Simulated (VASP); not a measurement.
# PtS: relaxation of cell and atoms with RPBE

The system is PtS.

```
Pt S
1.0
     3.49446    0.00000    0.00000
     0.00000    3.49446    0.00000
     0.00000    0.00000    6.11629
Pt S
2 2
Cartesian
  1.7472 0.0000 3.0581
  0.0000 1.7472 0.0000
  0.0000 0.0000 4.5872
  0.0000 0.0000 1.5291
```

The cell comes from a database or a generator and needn't be the stable form of this composition.

```yaml
Program: VASP 6.6.1
Task: relaxation of cell and atoms
Functional: RPBE
Potentials_or_basis: VASP PAW PBE potentials, release 64 (Pt, S)
Cutoff: 600 eV
k_mesh: 10 × 10 × 6
Occupations: gaussian, width 0.02 eV
Spin: no spin polarisation
Further_INCAR_settings: ALGO = Normal; EDIFF = 1e-07; IBRION = 2; EDIFFG = -0.005; NSW = 90; ISIF = 3
```

The relaxed volume is 19.44 Å³/atom. The relaxed cell is a = 3.563 Å, b = 3.563 Å, c = 6.124 Å, α = 90.00°, β = 90.00°, γ = 90.00° and the space group after relaxing (to 0.05 Å) is P4_2/mmc (No. 131). The energy gained by relaxing is 11.8 meV/atom and the ionic steps are 9. The pressure after relaxing is 0.0 GPa and the band gap on the k mesh is 0.32 eV, direct.

The path:
```
step  energy change (eV)  largest force (eV/Å)  pressure (GPa)  volume (Å³)
   1              0.0000                0.0000            5.07        74.69
   2              0.0281                0.0000           -5.52        81.25
   3             -0.0414                0.0000           -0.05        77.44
   4             -0.0414                0.0000            0.04        77.38
   5             -0.0460                0.0000            0.05        77.58
   6             -0.0472                0.0000            0.06        77.74
   7             -0.0472                0.0000            0.06        77.73
   8             -0.0472                0.0000           -0.08        77.81
   9             -0.0472                0.0000            0.01        77.76
```

Final structure:
```
CELL_PARAMETERS angstrom
3.56331 0.00000 0.00000
0.00000 3.56331 0.00000
0.00000 0.00000 6.12422
ATOMIC_POSITIONS crystal
Pt 0.50000 0.00000 0.50000
Pt 0.00000 0.50000 0.00000
S 0.00000 0.00000 0.75000
S 0.00000 0.00000 0.25000
```

Levels at points of the mesh, in eV from the valence-band top:
| k point | band 14 | band 15 | band 16 | band 17 | band 18 | band 19 |
| --- | --- | --- | --- | --- | --- | --- |
| (0.00, 0.00, 0.00) | -1.68 | -1.64 | -1.26 | 3.29 | 3.29 | 3.48 |
| (0.50, 0.00, 0.00) | -0.84 | -0.38 | -0.36 | 1.72 | 2.57 | 2.66 |
| (0.50, 0.50, 0.00) | -1.68 | 0.00 | 0.00 | 0.32 | 1.67 | 3.98 |
| (0.00, 0.00, 0.50) | -1.84 | -0.34 | -0.34 | 1.49 | 1.49 | 5.52 |
| (0.50, 0.00, 0.50) | -1.70 | -1.59 | -0.47 | 1.90 | 3.32 | 4.12 |
| (0.50, 0.50, 0.50) | -0.98 | -0.19 | -0.19 | 1.53 | 1.53 | 3.62 |

Run time: 6.5 min on 1 thread of Intel(R) Xeon(R) Platinum 8488C (Sapphire Rapids), on a shared host, peak memory 0.3 GiB.

Caveat: the PAW data sets were made with another functional, which shifts forces and pressure a little; spin-orbit coupling is left out, which moves the levels of the heavy elements. Expect the measured gap to be larger: semilocal functionals such as RPBE lack the derivative discontinuity.
